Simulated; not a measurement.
YTe: enthalpy against pressure

YTe, Fm-3m, a = 6.080 Å. The structure is a COD entry; whether it is the stable form wasn't checked. The program: PBEsol, PAW, 420 eV, Γ-centred 12×12×12 mesh on 2 atoms, Gaussian smearing 0.10 eV; no spin polarisation. Cell and atoms are relaxed at each pressure, and no other structure is tried, so the rows at high pressure may lie past a change of phase. y is the enthalpy over the state at zero pressure; there V0 = 28.089 Å³/atom. The pressures are the targets, met within 0.03 GPa.

| P (GPa) | y (eV/atom) |
| --- | --- |
| -3.0 | -0.5383 |
| 0.0 | 0.0000 |
| 3.0 | 0.5152 |
| 8.0 | 1.3339 |
| 15.0 | 2.4155 |
| 30.0 | ? |
| 60.0 | 8.3643 |

**Question.** Fit y = c1 P + c2 P² + c3 P³ to the other rows, say what c1 and c2 mean, and predict the missing value.

**Answer.** Least squares on the rows shown. y = 0.17512 P − 0.0010613 P² + 7.7664×10⁻⁶ P³. Since dH/dP = V, c1 is V0: 0.17512 eV/GPa × 160.2 = 28.054 Å³ against 28.089; c2 = −V0/(2B0) gives B0 = 83 GPa, where a Birch–Murnaghan fit to the volumes of the same runs (not shown) gives 69 GPa: a cubic over this range folds the higher terms into c2. Above P = −c2/(3 c3) = 46 GPa the cubic's slope, the volume, would rise with pressure, so the form fails there. At P = 30.0 the fit asked for gives 4.5081 eV/atom. The run gave 4.5578 eV/atom, so the fit is 0.0497 eV/atom too low, 0.56 % of the span of the series, against an rms of 0.0021 eV/atom on the fitted rows. With a term in P⁴ added, a fit to the same known rows predicts 4.5877 eV/atom, a smaller miss on the other side. Also, this row ran on the mesh 14×14×14, its neighbour on 12×12×12, which can shift it a little.

The mesh isn't the same in all rows (12×12×12, 14×14×14).

Timing: 7 of the runs behind this (inputs of 2 atoms) took 13 to 24 s of wall time each (median 15 s), on one thread of Arm Neoverse V2. For example: PBEsol cell relaxation, 15 s. Launch command: `dft run input.yaml --threads 1 --pin off --max-ram 2560MiB --backend cpu --events-out ev --progress --plain --runs-dir out`. The hosts were shared with other jobs. The program was a development build.
